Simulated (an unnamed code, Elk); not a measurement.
## Core levels of Ac

```
Ac
1.0
     0.00000    2.65550    2.65550
     2.65550    0.00000    2.65550
     2.65550    2.65550    0.00000
Ac
1
Cartesian
  0.0000 0.0000 0.0000
```

The geometry is COD entry 9008458, unchecked; take it as a test cell.

Level of theory: Elk 11.2.3 with local patches, DFT, PBE, all-electron APW+lo, Dirac cores, scalar-relativistic bands.

Settings: a Γ-centred 11×11×11 k mesh, Fermi–Dirac smearing of 0.0544 eV, R·Kmax = 8 on the mean sphere radius, lmax = 10, no spin polarisation; local orbitals for empty d or f shells were added to the species files; the unnamed code's LAPW agrees with Elk's plain run of this crystal in finding no gap (where the two part, Elk's levels and gaps are left out).

Levels are Kohn–Sham eigenvalues in eV below the Fermi level. Cores are solved by the Dirac equation on point nuclei, without Breit or QED terms; the bands are scalar-relativistic. These are initial-state values: measured binding energies are usually larger (except deep s levels of the heaviest atoms), while splittings and shifts carry over better.

Ac (sphere radius 3.00 bohr, 86.70 e inside): 1s 106887.3, 2s 19706.6, 2p1/2 18977.1, 2p3/2 15725.5, 3s 4909.2, 3p1/2 4579.0, 3p3/2 3836.5, 3d3/2 3309.2, 3d5/2 3156.1, 4s 1215.70, 4p1/2 1068.69, 4p3/2 878.48, 4d3/2 643.02, 4d5/2 607.78, 4f5/2 299.26, 4f7/2 290.38, 5s 256.44, 5p1/2 201.20, 5p3/2 158.54

Question: What are the spin–orbit splittings of the core shells of Ac?

Answer: 2p 3251.6 eV, 3p 742.5 eV, 3d 153.1 eV, 4p 190.2 eV, 4d 35.2 eV, 4f 8.9 eV, 5p 42.7 eV.

Wall-clock: unnamed code, 7.9 s on one thread (processor not recorded). Time covers all that its run computed. Some hosts were shared, and the unnamed code was a development build.
